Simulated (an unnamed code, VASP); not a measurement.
## Two plane-wave programs on SnS2 (Berndtite-2T)

```
CELL_PARAMETERS angstrom
3.63900 0.00000 0.00000
-1.81950 3.15147 0.00000
0.00000 0.00000 5.86800
ATOMIC_POSITIONS crystal
Sn 0.00000 0.00000 0.00000
S 0.66667 0.33333 0.75000
S 0.33333 0.66667 0.25000
```

Alike in both runs: task single point; functional PBE; k mesh 8 × 8 × 5; occupations gaussian, width 0.03 eV; no spin polarisation.

|  | VASP | unnamed code |
| --- | --- | --- |
| version | VASP 6.6.1 | unnamed code |
| potentials or method | VASP PAW PBE potentials, release 64 (Sn_d, S) | unnamed-code PAW |
| plane-wave cutoff (eV) | 520 | 420 |
| valence electrons in the cell | 26 | 26 |

|  | VASP | unnamed code | unnamed code less VASP |
| --- | --- | --- | --- |
| gap on the k mesh at the Fermi level (eV) | 1.48 | 1.46 | -0.013 |
| least direct gap on the mesh (eV) | 1.95 | 1.95 | 0.000 |
| pressure (GPa) | 4.2 | 4.3 | +0.13 |
| largest component of the traceless stress (GPa) | 0.23 | 0.26 | +0.026 |
| rms of the force components (eV/Å) | 0.113 | 0.117 | +0.0036 |

Atom by atom the forces differ by 0.004 eV/Å (rms over components). The functional is the same, so the differences come from potentials, cutoffs and numerics.

Caveats: spin-orbit coupling is left out, which moves the levels of the heavy elements; this functional lacks dispersion, which binds the layers, so the pressure and a relaxed spacing across them are unreliable; an odd mesh through Γ misses points on the zone boundary, where band edges often lie (VASP); odd divisions of the mesh miss points on the zone boundary, where band edges often lie, so the gap on the mesh can be too wide (unnamed code).

Run times:

- unnamed code: 2.7 s of wall time on 2 threads of an Intel Xeon at 2.5 GHz (Skylake/Cascade Lake), started by `dft run input.yaml --threads 2 --pin off --max-ram 5632MiB --backend cpu --events-out ev --progress --plain --runs-dir out`.

Each run was timed once on a shared host, so it is rough. A time includes anything else that the run computed. The unnamed code was a development build.
